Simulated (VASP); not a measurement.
A run of VASP 6.6.1 is set up as follows.

POSCAR

```
CaF2
1.0
    0.6657548635      3.1014433886      3.1014433886
    3.1014433886      0.6657548635      3.1014433886
    3.1014433886      3.1014433886      0.6657548635
Ca F
1 2
Direct
    0.0000000000      0.0000000000      0.0000000000
    0.2500000000      0.2500000000      0.2500000000
    0.7500000000      0.7500000000      0.7500000000
```

File INCAR.step1:

```
SYSTEM = CaF2
PREC = Accurate
ENCUT = 520
ISMEAR = 0
SIGMA = 0.05
LREAL = .FALSE.
LASPH = .TRUE.
NELM = 100
NBANDS = 19
GGA = PE
ALGO = Normal
EDIFF = 1E-4
LWAVE = .TRUE.
LCHARG = .FALSE.
```

The input INCAR.step2:

```
SYSTEM = CaF2
PREC = Accurate
ENCUT = 520
EDIFF = 1E-6
ISMEAR = 0
SIGMA = 0.05
LREAL = .FALSE.
LASPH = .TRUE.
NELM = 100
ALGO = Normal
ISIF = 2
LWAVE = .FALSE.
LCHARG = .TRUE.
METAGGA = R2SCAN
LMIXTAU = .TRUE.
LELF = .TRUE.
LVHAR = .TRUE.
NBANDS = 19
ISTART = 1
```

Contents of KPOINTS:

```
regular mesh
0
G
  8 8 8
  0 0 0
```

Potentials or basis: VASP PAW PBE potentials, release 64 (Ca_sv, F).

Command:

```sh
$ cat potpaw_PBE.64/Ca_sv/POTCAR potpaw_PBE.64/F/POTCAR > POTCAR
$ cp INCAR.step1 INCAR
$ mpirun -np 1 vasp_std > vasp.out
$ cp INCAR.step2 INCAR
$ mpirun -np 1 vasp_std > vasp.out
```

**Question.** Estimate the band gap on the k mesh.

**Answer.** 8.25 eV, direct.

**Question.** What does it give for the largest force?

**Answer.** 0.214 eV/Å.

**Question.** Estimate the pressure.

**Answer.** 8.2 GPa.

Stress tensor (GPa, compression positive):
```
 8.19 -4.82 -4.82
-4.82  8.19 -4.82
-4.82 -4.82  8.19
```

Caveat: the PAW data sets were made with another functional, which shifts forces and pressure a little. A k mesh can miss the band edges.

The r2SCAN single point behind this (3 atoms in its input) took 3.9 min of wall time on one MPI rank of Intel Xeon Platinum 8259CL (Skylake/Cascade Lake). The host was shared, so the time is rough.
